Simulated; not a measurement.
MgRh2O4: gradients before and after relaxing the atoms

Start: a structure deposited in the COD, taken as it stands.

```cif
data_MgRh2O4
_symmetry_space_group_name_H-M 'Fd-3m:1'
_symmetry_Int_Tables_number 227
_cell_length_a 8.5300
_cell_length_b 8.5300
_cell_length_c 8.5300
_cell_angle_alpha 90.000
_cell_angle_beta 90.000
_cell_angle_gamma 90.000
loop_
_atom_site_label
_atom_site_type_symbol
_atom_site_symmetry_multiplicity
_atom_site_Wyckoff_symbol
_atom_site_fract_x
_atom_site_fract_y
_atom_site_fract_z
Mg Mg 8 a 0.5000 0.5000 0.0000
Rh Rh 16 d 0.1250 0.1250 0.6250
O O 32 e 0.8800 0.8800 0.3800
```

One atom of each set is listed; the run and its k-mesh use a cell of 14 atoms with edges of 6.03, 6.03, 6.03 Å.

Level of theory: DFT, PBE, plane waves and PAW, scalar-relativistic, 420 eV cutoff, Γ-centred 4×4×4 k-points, Fermi–Dirac smearing 0.02 eV.

The largest force at the start is 1.6 eV/Å. Relaxing the ions at fixed cell moves them by 0.069 Å at most (atom 12, O) and 0.052 Å rms.

| site | moved (Å) | first shell before | first shell after | V_zz before (10²¹ V/m²) | η before |
| --- | --- | --- | --- | --- | --- |
| Rh | 0.000 | 6 O at 2.09 Å | 6 O at 2.05 Å | -3.77 | 0.00 |
| O | 0.069 | 1 Mg at 1.92 Å, 3 Rh at 2.09 Å | 1 Mg at 1.99 Å, 3 Rh at 2.05 Å | -1.38 | 0.00 |

Problem. What are V_zz and η after the relaxation?

Solution. 

```json
{"site": "Rh", "V_zz after": "-3.02", "η after": "0.00", "change of V_zz": "+0.75"}
{"site": "O", "V_zz after": "-1.90", "η after": "0.00", "change of V_zz": "-0.52"}
```

The largest change of V_zz is on Rh, from -3.77 to -3.02. In per cent, |V_zz| changes by -20 on Rh, +38 on O (all sites that start above 0.5). Sites without a gradient aren't listed.

Without spin–orbit coupling (the program notes it for Rh) the gradients can shift by some per cent, and by up to a factor of two, as the program warns. With these PAW files V_zz is typically within 2 to 3 % of all-electron values, but misses above 10 % occur on Rh.
After: At this cell the PBE pressure is 6 GPa, so with PBE the cell would grow if it were relaxed.

Time and hardware: of two timed runs behind this (inputs of 14 atoms), the shorter took 11 s of wall time and the longer 24 s, on one thread of Intel Xeon Platinum 8259CL (Skylake/Cascade Lake). Launch command: `dft run input.yaml --threads 1 --pin off --max-ram 2560MiB --backend cpu --events-out ev --progress --plain --runs-dir out`. The hosts were shared, so the times are rough. The program was a development build.
